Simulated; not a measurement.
# SrMn2As2 (P-3m1): further runs

One crystal, SrMn2As2, is run at these levels: PBEsol; tasks: relaxation of the atoms.

Everything below comes from runs of the program. Logs are shortened: lines on timing, memory, paths and dates and some standing lists are left out, and cuts for length are marked.

### Step 1. Starting point

Symmetry: P-3m1, No. 164, trigonal system. The conventional cell has a = 4.076 Å, b = 4.076 Å, c = 7.351 Å, α = 90.00°, β = 90.00°, γ = 120.00°. Sr (site symmetry -3m) is surrounded by 6 As at 3.14 Å. As (site symmetry 3m) is surrounded by 4 Mn at 2.43 to 2.48 Å. Mn (site symmetry 3m) has 4 As at 2.43 to 2.48 Å as nearest neighbours.

The cell is a database's computed one.

### Step 2. Relaxation of the atoms, PBEsol, collinear spin, ferromagnetic start, 20.31 Å³/atom

Input file input.yaml:

```yaml
crystal:
  lattice:
    - [4.0763099881, 0.0, 0.0]
    - [-2.0381549941, 3.5301880034, 0.0]
    - [0.0, 0.0, 7.05740832]
  atoms:
    - { symbol: Sr, position: [0.0, 0.0, 0.0] }
    - { symbol: As, position: [0.3333333333, 0.6666666667, 0.282043] }
    - { symbol: As, position: [0.6666666667, 0.3333333333, 0.717957] }
    - { symbol: Mn, position: [0.3333333333, 0.6666666667, 0.612317], spin: 4.0 }
    - { symbol: Mn, position: [0.6666666667, 0.3333333333, 0.387683], spin: 4.0 }
hamiltonian:
  xc: pbesol
  pseudopotentials: { kind: paw }
magnetization:
  spin_polarized: true
kpoints:
  mp_grid: { grid: [6, 6, 3] }
scf:
  occupations: { method: fermi_dirac, width: 0.05 }
output:
  forces: true
  stress: true
  eigenvalues: true
  write_density: true
  write_potential: true
  elf: true
  volumetric_format: npy
relax:
  f_tol: 0.01
  max_steps: 40
```

Potentials or basis: built-in PAW.

Run with:

```
> dft run input.yaml --threads 2 --pin off --max-ram 5632MiB --backend cpu --events-out ev --progress --plain --runs-dir out
```

The log of the run:

```text
Warning: output.stress: scf.convergence.dr2_threshold = 1e-7 eV (the SCF's general default) is looser than the 5e-10 eV advised for a printed stress (1e-10 eV for each atom of the cell: 5). What an SCF threshold leaves in a stress goes as its square root, and in the free energy as the threshold itself, and one threshold admits the most on a small cell: of the crystals measured, under no hybrid functional and no lock of the moments, on runs that ended without the residual-converged pass, on stresses that held no estimate of that error, the worst erred by over 100 MPa in a component at 1e-7 eV an atom and by under 5 at 1e-10. Every solve of this run answers to scf.convergence.dr2_threshold, and the tensor of one is reported: a single SCF on the reported geometry and on this run's grids (its basis.xc_grid and basis.ecutrho_ratio typed), with scf.convergence.dr2_threshold at 5e-10 eV or tighter, prints it and tightens no other solve. Else set scf.convergence.dr2_threshold to 5e-10 eV or tighter. The threshold is an SCF's pass mark: one that does not reach it within its budget of iterations ends unconverged, or closes short of it on a stop that the run arms, and scf.convergence.dr2_threshold's page says what that costs each kind of run
Warning: RAYON_NUM_THREADS=2 ignored (pool sized by the plan → 2); use --threads N
Engine: dft, x86_64-unknown-linux-gnu
Pseudopotentials: kind: paw
Pseudopotential: Sr, paw, valence charge 10, recommended cutoff 420 eV (normal), Sr.paw
Pseudopotential: As, paw, valence charge 15, recommended cutoff 420 eV (normal), As.paw
Pseudopotential: Mn, paw, valence charge 15, recommended cutoff 420 eV (normal), Mn.paw
Functional definition: PBEsol
  exchange = pbesol_x
  correlation = pbesol_c
Crystal: 5 atoms, lattice volume = 101.557 Å³
Basis set: ecut = 420 eV, 1979 PW (Γ), exchange–correlation on 60×60×96 points (8 copies of the dense FFT grid, shifted against one another)
Bands: 47, of which v1, the nominal top of the filled ones, is band 35 counted from 1 (34 counted from 0)
Symmetry: 12 space group operations
Space group: P-3m1 (ITA 164), of the structure as read, at distance tolerance 4.7e-5 Å
Magnetic group: BNS 164.85 (UNI 1315), of the structure as read, at distance tolerance 4.7e-5 Å
k-points: 17 of 108
Non-local potential: Sr, projectors of the file, l = 0: 3, l = 1: 2, l = 2: 2
Non-local potential: As, projectors of the file, l = 0: 2, l = 1: 2, l = 2: 3, l = 3: 1
Non-local potential: Mn, projectors of the file, l = 0: 3, l = 1: 2, l = 2: 3, l = 3: 1
PAW form: soft (Blöchl's): semilocal exchange-correlation on the pseudo side does not see the compensation charge
PAW frozen core: Sr, regenerated for the run's functional, and the local potential with it (the file was generated under x = pbe(κ = 0.804, μ = 0.2195149727645171), c = pbe(β = 0.06672455060314922))
PAW frozen core: As, regenerated for the run's functional, and the local potential with it (the file was generated under x = pbe(κ = 0.804, μ = 0.2195149727645171), c = pbe(β = 0.06672455060314922))
[... 70 lines left out ...]
Fermi energy:    11.270062 eV
--- Per-component energies (eV) ---
  E_band       = -1069.473249
  E_kinetic    = 1066.455134
  E_local      = -9772.829728  (includes V_loc(G=0)·N_el)
  E_nonlocal   = -639.706118
  E_hartree    = 4536.486889
  E_xc         = -555.682349
  E_vxc        = -611.522617  (∫ρ·V_xc dr)
  E_paw        = -8777.331143  (= ΣΔE_a)
  E_vpaw       = -184.824932  (= ΣTr[D̂ρ^β])
  E_aug_tail   = -0.000006  (compensation charges beyond the density's cutoff)
  E_ewald      = -6717.572862
  E_core_change = 2.406505  (= ΣΔE_core)
  E_smearing   = -0.029711  (= −TS)
  E_closure    = -0.000000  (closes the sum)
  Σ components = -20857.803387   (vs F -20857.803387, Δ=0.00e0)
--- Forces (eV/Å), atoms counted from 1 ---
  atom   1  Sr     0.00000000     0.00000000     0.00000000
  atom   2  As    -0.00000000    -0.00000000    -0.00356365
  atom   3  As     0.00000000     0.00000000     0.00356365
  atom   4  Mn    -0.00000000    -0.00000000     0.00215294
  atom   5  Mn     0.00000000     0.00000000    -0.00215294
  max |Σ_I F_I| component: 2.20e-17 eV/Å
--- Stress (GPa, compression-positive) ---
       -2.958635      -0.000000       0.000000
       -0.000000      -2.958635       0.000000
        0.000000       0.000000       0.843079
  P = ⅓ Tr σ = -1.6914 GPa (-16.914 kbar)
--- Band table (eV; the first three rows and the last of 34) ---
  k-point 0 ↑: bands = ["-68.7949", "-68.7828", "-37.7552", "-37.7552", "-37.7178", "-37.7178", "-37.5769", "-37.5416", "-23.9552", "-23.9538", "-23.9503", "-23.9503", "-23.9502", "-23.9502", "-23.9357", "-23.9357", "-23.9352", "-23.9352", "-23.5906", "-5.8461", "-5.5929", "-5.5929", "-0.7567", "0.5170", "6.4748", "7.5756", "7.5756", "7.7533", "7.7602", "7.7602", "9.2984", "9.2984", "9.6781", "10.1572", "10.1572", "12.0536", "12.0536", "13.0786", "13.2299", "13.4975", "13.4975", "14.0062", "14.7109", "15.0014", "15.0014", "15.6940", "15.6940"]
  k-point 1 ↑: bands = ["-68.7949", "-68.7828", "-37.7552", "-37.7552", "-37.7178", "-37.7178", "-37.5768", "-37.5416", "-23.9554", "-23.9536", "-23.9503", "-23.9503", "-23.9502", "-23.9502", "-23.9357", "-23.9357", "-23.9353", "-23.9353", "-23.5906", "-5.8532", "-5.5929", "-5.5929", "-0.5229", "0.2198", "6.6605", "7.5037", "7.5037", "7.7811", "7.8331", "7.8331", "9.3585", "9.3585", "9.6661", "10.1029", "10.1029", "11.7782", "12.2540", "12.2540", "12.9188", "12.9188", "14.0737", "14.5454", "15.0735", "15.0735", "15.1941", "16.4622", "16.4622"]
  k-point 2 ↑: bands = ["-68.7942", "-68.7835", "-37.7564", "-37.7547", "-37.7210", "-37.7168", "-37.5737", "-37.5429", "-23.9550", "-23.9538", "-23.9520", "-23.9506", "-23.9503", "-23.9502", "-23.9358", "-23.9357", "-23.9354", "-23.9351", "-23.5834", "-5.8152", "-5.6876", "-5.6113", "-0.5233", "0.5522", "6.7062", "7.3313", "7.4552", "7.6548", "7.8806", "7.9033", "9.2399", "9.2916", "9.6103", "10.0098", "10.0647", "11.0799", "11.7647", "11.8526", "12.7624", "12.8621", "13.6528", "14.4402", "15.5747", "15.6938", "15.8586", "16.0336", "16.3223"]
  k-point 16 ↓: bands = ["-65.9407", "-65.9407", "-35.0140", "-35.0140", "-34.8497", "-34.8172", "-34.8172", "-34.7927", "-23.9776", "-23.9725", "-23.9725", "-23.9718", "-23.9684", "-23.9684", "-23.9587", "-23.9578", "-23.9577", "-23.9577", "-23.5601", "-5.8312", "-5.8312", "-5.7161", "0.5449", "0.5449", "7.1274", "7.1274", "7.5597", "8.0788", "8.8228", "8.8228", "10.6468", "11.0980", "11.3603", "11.3603", "12.1311", "12.4776", "12.4776", "12.9675", "12.9675", "13.7932", "15.3735", "15.3735", "16.2326", "17.5630", "17.6707", "17.6707", "19.1403"]
--- Relaxed structure (4 steps of the walk, 4 accepted, 0 SCFs on fresh bases) ---
  F+E_penalty+E_count = -20857.80338704 eV   max|allowed force component| = 3.564e-3 eV/Å
  atoms:
    - { symbol: Sr, position: [2.841021875667739e-35, 4.500871349029086e-35, 9.8320709094344e-20] }
    - { symbol: As, position: [0.3333333333333334, 0.6666666666666669, 0.2829768672326516] }
    - { symbol: As, position: [0.6666666666666667, 0.3333333333333334, 0.7170231327673486] }
    - { symbol: Mn, position: [0.3333333333333334, 0.6666666666666669, 0.6168871938637306] }
    - { symbol: Mn, position: [0.6666666666666667, 0.3333333333333334, 0.3831128061362697] }
```

rho_z.tsv:

```text
# z_ang	rho[e/angstrom^3]	rho_spin[e/angstrom^3]
# format = dft-planar-average/11
# lattice	4.076309988	0.000000000	0.000000000
# lattice	-2.038154994	3.530188003	0.000000000
# lattice	0.000000000	0.000000000	7.057408320
# sites	5
# site	38	0.000000000	0.000000000	0.000000000
# site	33	-0.000000000	2.353458669	1.997083297
# site	33	2.038154994	1.176729334	5.060325023
# site	25	-0.000000000	2.353458669	4.353624814
# site	25	2.038154994	1.176729334	2.703783506
0.000000	4.565540e-1	1.710136e-3
0.147029	4.524809e-1	1.571238e-3
0.294059	4.305595e-1	1.229659e-3
0.441088	3.784193e-1	8.372923e-4
0.588117	3.047782e-1	4.876757e-4
0.735147	2.356266e-1	1.852144e-4
[... 40 lines left out ...]
6.763350	4.305595e-1	1.229659e-3
6.910379	4.524809e-1	1.571238e-3
```

v_z.tsv:

```text
# z_ang	v_es[eV]	v_tot_up[eV]	v_tot_dn[eV]
# format = dft-planar-average/11
# xc	pbesol
# density_cutoff_ev	1680
# datasets	Sr=:simpson_from_first_knot:soft:shift=-676267	As=:simpson_from_first_knot:soft:shift=-1129921	Mn=:simpson_from_first_knot:soft:shift=-858434
# lattice	4.076309988	0.000000000	0.000000000
# lattice	-2.038154994	3.530188003	0.000000000
# lattice	0.000000000	0.000000000	7.057408320
# sites	5
# site	38	0.000000000	0.000000000	0.000000000
# site	33	-0.000000000	2.353458669	1.997083297
# site	33	2.038154994	1.176729334	5.060325023
# site	25	-0.000000000	2.353458669	4.353624814
# site	25	2.038154994	1.176729334	2.703783506
0.000000	-3.950178e0	-1.423096e1	-1.414443e1
0.147029	-3.074206e0	-1.326931e1	-1.319075e1
0.294059	-6.778651e-1	-1.064529e1	-1.058493e1
0.441088	2.577560e0	-7.087766e0	-7.048073e0
0.588117	5.815338e0	-3.553022e0	-3.530277e0
0.735147	8.278789e0	-8.451740e-1	-8.357755e-1
[... 40 lines left out ...]
6.763350	-6.778651e-1	-1.064529e1	-1.058493e1
6.910379	-3.074206e0	-1.326931e1	-1.319075e1
```

Run time: 7.6 s. Hardware: 2 threads of AMD EPYC 9R45 (Zen 5), shared host; peak memory 0.58 GiB.

What came out:

| Quantity | Value |
| --- | --- |
| Free energy | -20857.8034 eV |
| Energy gained by relaxing | 2.7 meV/atom |
| Ionic steps | 4 |
| Pressure after relaxing | -1.7 GPa |
| Largest force after relaxing | 0.004 eV/Å |
| Band gap on the k mesh | none (metal or under the smearing width) |
| Net moment | 5.41 μB per cell |
| Absolute moment | 5.99 μB per cell |
| Site moments | Sr -0.00; As -0.09; Mn +2.55 μB |

Caveat: the magnetic or orbital state may not be the lowest; only a ferromagnetic start was run, and an antiferromagnetic order may lie lower in energy; the PAW data sets come from PBE, with cores solved anew for the run's functional, which leaves a small shift of forces and pressure; the thresholds are loose for stress.

### Step 3. Relaxation of the atoms, PBEsol, collinear spin, ferromagnetic start, 20.73 Å³/atom

Changes to input.yaml since step 2:

```diff
@@ -4,3 +4,3 @@
     - [-2.0381549941, 3.5301880034, 0.0]
-    - [0.0, 0.0, 7.05740832]
+    - [0.0, 0.0, 7.20443766]
   atoms:
@@ -24,6 +24,2 @@
   eigenvalues: true
-  write_density: true
-  write_potential: true
-  elf: true
-  volumetric_format: npy
 relax:
```

Potentials or basis: built-in PAW.

Run with:

```
> dft run input.yaml --threads 2 --pin off --max-ram 5632MiB --backend cpu --events-out ev --progress --plain --runs-dir out
```

It took 7.6 s on 2 threads of AMD EPYC 9R45 (Zen 5), shared host; peak memory 0.57 GiB.

Results (log left out):

```
Free energy               : -20857.7968 eV
Energy gained by relaxing : 1.1 meV/atom
Ionic steps               : 4
Pressure after relaxing   : -3.1 GPa
Band gap on the k mesh    : none (metal or under the smearing width)
Net moment                : 5.44 μB per cell
Absolute moment           : 6.03 μB per cell
Site moments              : Sr -0.00; As -0.09; Mn +2.58 μB
```

Caveat: the magnetic or orbital state may not be the lowest; only a ferromagnetic start was run, and an antiferromagnetic order may lie lower in energy; the PAW data sets come from PBE, with cores solved anew for the run's functional, which leaves a small shift of forces and pressure; the thresholds are loose for stress.
